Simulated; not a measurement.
The system is BiClO.

```xyz
6
Lattice="3.8855 0.0000 0.0000 0.0000 3.8855 0.0000 0.0000 0.0000 7.3489" Properties=species:S:1:pos:R:3 pbc="T T T"
Bi    0.0000    1.9428    4.9308
Bi    1.9428    0.0000    2.4181
Cl    1.9428    0.0000    6.2671
Cl    0.0000    1.9428    1.0818
O     1.9428    1.9428    3.6745
O     0.0000    0.0000    3.6745
```

Base run:

```yaml
Program: an electronic-structure code
Functional: LDA
Potentials_or_basis: built-in PAW
Cutoff: 420 eV
Density_cutoff: 1680 eV
k_mesh: 7 × 7 × 4
Occupations: fermi-dirac, width 0.05 eV
Spin: no spin polarisation
```

Its results: band gap on the k mesh 2.49 eV, indirect (least direct gap 2.85 eV); largest force 0.120 eV/Å.

Problem. The run is repeated on the same cell with these changes: functional from LDA to HSE06; k mesh from 7 × 7 × 4 to 6 × 6 × 4. What comes out?

Solution. Band gap on the k mesh 3.65 eV, indirect (least direct gap 4.13 eV); largest force 0.250 eV/Å.

Several settings changed at once, so the effect can't be laid on one alone.

Caveats: spin-orbit coupling is left out, which as a rule narrows the gap of such compounds by several tenths of an eV; the PAW data sets come from PBE, with cores solved anew for the run's functional, which leaves a small shift of forces and pressure.

Not every run made on this cell is shown here.

Wall times with 6 atoms in the input: LDA band structure, 22 s on 2 threads of Intel Xeon at 2.5 GHz (Skylake/Cascade Lake); HSE06 band structure, 2.4 min on one NVIDIA H100 GPU, with 2 threads of AMD EPYC 7R13 (Zen 3). Each time covers all that its run computed. The hosts were shared with other jobs. The program was a development build.
